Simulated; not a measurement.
# MoW (Cmmm): a series of runs, part 2 of 2

Earlier steps stand in the parts before.

## 3. Relaxation of cell and atoms, PBEsol, target pressure 30 GPa, at which the enthalpy is minimised

input.yaml reads:

```yaml
crystal:
  lattice:
    - [1.5792827, -2.23429939, 0.0]
    - [1.5792827, 2.23429939, 0.0]
    - [0.0, 0.0, 4.48659404]
  atoms:
    - { symbol: W, position: [0.5, 0.5, 0.5] }
    - { symbol: Mo, position: [0.0, 0.0, 0.0] }
hamiltonian:
  xc: pbesol
  pseudopotentials: { kind: paw }
kpoints:
  mp_grid: { grid: [10, 10, 6] }
scf:
  occupations: { method: fermi_dirac, width: 0.05 }
output:
  forces: true
  stress: true
  eigenvalues: true
  write_density: true
  write_potential: true
  elf: true
  volumetric_format: npy
relax:
  f_tol: 0.01
  max_steps: 40
  cell: { stress_tol: 0.05, p_target: 30.0 }
```

Potentials or basis: built-in PAW.

Started as:

```bash
$ dft run input.yaml --threads 2 --pin off --max-ram 5632MiB --backend cpu --events-out ev --progress --plain --runs-dir out
```

Standard output:

```text
Warning: RAYON_NUM_THREADS=2 ignored (pool sized by the plan → 2); use --threads N
Engine: dft, aarch64-unknown-linux-gnu
Pseudopotentials: kind: paw
Pseudopotential: W, paw, valence charge 14, recommended cutoff 420 eV (normal), W.paw
Pseudopotential: Mo, paw, valence charge 14, recommended cutoff 420 eV (normal), Mo.paw
Functional definition: PBEsol
  exchange = pbesol_x
  correlation = pbesol_c
Crystal: 2 atoms, lattice volume = 31.663 Å³
Basis set: ecut = 420 eV, 633 PW (Γ), exchange–correlation on 40×40×60 points (8 copies of the dense FFT grid, shifted against one another)
Bands: 18, of which v1, the nominal top of the filled ones, is band 14 counted from 1 (13 counted from 0)
Symmetry: 8 space group operations
Space group: Cmmm (ITA 65), of the structure as read, at distance tolerance 3.2e-5 Å
k-points: 124 of 600
[... 133 lines left out ...]
       30.007554       0.000000       0.000000
        0.000000      30.010523       0.000000
        0.000000       0.000000      29.995248
  P = ⅓ Tr σ = 30.0044 GPa (300.044 kbar)
--- Band table (eV; the first three rows and the last of 124) ---
  k-point 0: bands = ["-49.5954", "-36.7690", "-14.2382", "-13.4020", "-13.0929", "-10.6862", "-10.2640", "-10.0204", "15.1933", "17.9988", "20.2792", "22.7613", "22.7622", "22.7833", "25.8496", "26.1038", "26.2332", "26.7771"]
  k-point 1: bands = ["-49.5952", "-36.7702", "-14.1851", "-13.3968", "-13.0929", "-10.7610", "-10.2729", "-10.0204", "15.5232", "18.1417", "20.4123", "22.5482", "22.7127", "23.1301", "24.8266", "25.9539", "26.2202", "26.7131"]
  k-point 2: bands = ["-49.5949", "-36.7726", "-14.0720", "-13.3864", "-13.0927", "-10.9174", "-10.2906", "-10.0202", "16.3341", "18.4460", "20.7938", "22.0111", "22.4872", "23.2666", "24.1329", "25.5306", "26.2023", "26.3740"]
  k-point 123: bands = ["-49.4091", "-36.4459", "-14.6264", "-14.0091", "-13.7265", "-11.5988", "-10.9418", "-10.6788", "18.8736", "19.2011", "20.2963", "20.3510", "23.2642", "23.6326", "24.4587", "24.5980", "29.2327", "30.8457"]
--- Relaxed structure (6 steps of the walk, 6 accepted, 1 SCFs on fresh bases) ---
  F+E_penalty+E_count = -15153.81018791 eV   max|allowed force component| = 3.155e-30 eV/Å   (the final SCF, on the basis selected at the relaxed cell)
  cell:  # Å, volume = 28.5397 Å³
    - [1.5272480286596803, -2.160584400185129, 0.0]
    - [1.5272480286596803, 2.160584400185129, 0.0]
    - [0.0, 0.0, 4.32452836005741]
  atoms:
    - { symbol: W, position: [0.5, 0.5, 0.5] }
    - { symbol: Mo, position: [-1.9054634981470107e-36, -1.9054634981470107e-36, 0.0] }
```

Run time: 18 s. Hardware: 2 threads of Arm Neoverse V1, shared host; peak memory 0.37 GiB.

What came out:

```
Free energy                                            : -15153.8102 eV
Relaxed volume                                         : 14.27 Å³/atom
Relaxed cell                                           : a = 2.646 Å, b = 2.646 Å, c = 4.325 Å, α = 90.00°, β = 90.00°, γ = 109.49°
Space group after relaxing (to 0.05 Å)                 : Cmmm (No. 65)
Energy change on relaxing (the enthalpy is what falls) : +103.6 meV/atom
Ionic steps                                            : 7
Pressure after relaxing                                : 30.0 GPa
Band gap on the k mesh                                 : none (metal or under the smearing width)
```

Step by step:
```
step  energy change (eV)  largest force (eV/Å)  volume (Å³)
   1              0.0000                0.0000        31.66
   2              0.4889                0.0000        27.38
   3              0.1750                0.0000        28.71
   4              0.2042                0.0000        28.55
   5              0.2077                0.0000        28.53
   6              0.2062                0.0000        28.54
   7              0.2072                0.0000        28.54
```

Final structure:
```
CELL_PARAMETERS angstrom
1.52725 -2.16058 0.00000
1.52725 2.16058 0.00000
0.00000 0.00000 4.32453
ATOMIC_POSITIONS crystal
W 0.50000 0.50000 0.50000
Mo 0.00000 0.00000 0.00000
```

Levels at points of the mesh, in eV from the Fermi level:
| k point | band 12 | band 13 | band 14 | band 15 | band 16 | band 17 |
| --- | --- | --- | --- | --- | --- | --- |
| (0.00, 0.00, 0.00) | -1.59 | -1.59 | -1.57 | 1.50 | 1.75 | 1.88 |
| (0.00, 0.00, -0.50) | -2.99 | -2.02 | -1.91 | 1.04 | 1.10 | 1.76 |
| (0.00, -0.50, 0.00) | -3.52 | -2.21 | -2.04 | 1.28 | 2.05 | 2.70 |
| (0.00, -0.50, -0.50) | -4.05 | 1.33 | 1.68 | 1.79 | 2.16 | 2.93 |
| (-0.50, -0.50, 0.00) | -4.06 | 1.50 | 2.06 | 2.97 | 4.75 | 5.15 |
| (-0.50, -0.50, -0.50) | -4.00 | -1.09 | -0.72 | 0.11 | 0.24 | 4.88 |

Caveat: the plane-wave basis is chosen anew once the cell has moved, so the energies of steps on either side of that aren't comparable; the PAW data sets come from PBE, with cores solved anew for the run's functional, which leaves a small shift of forces and pressure.
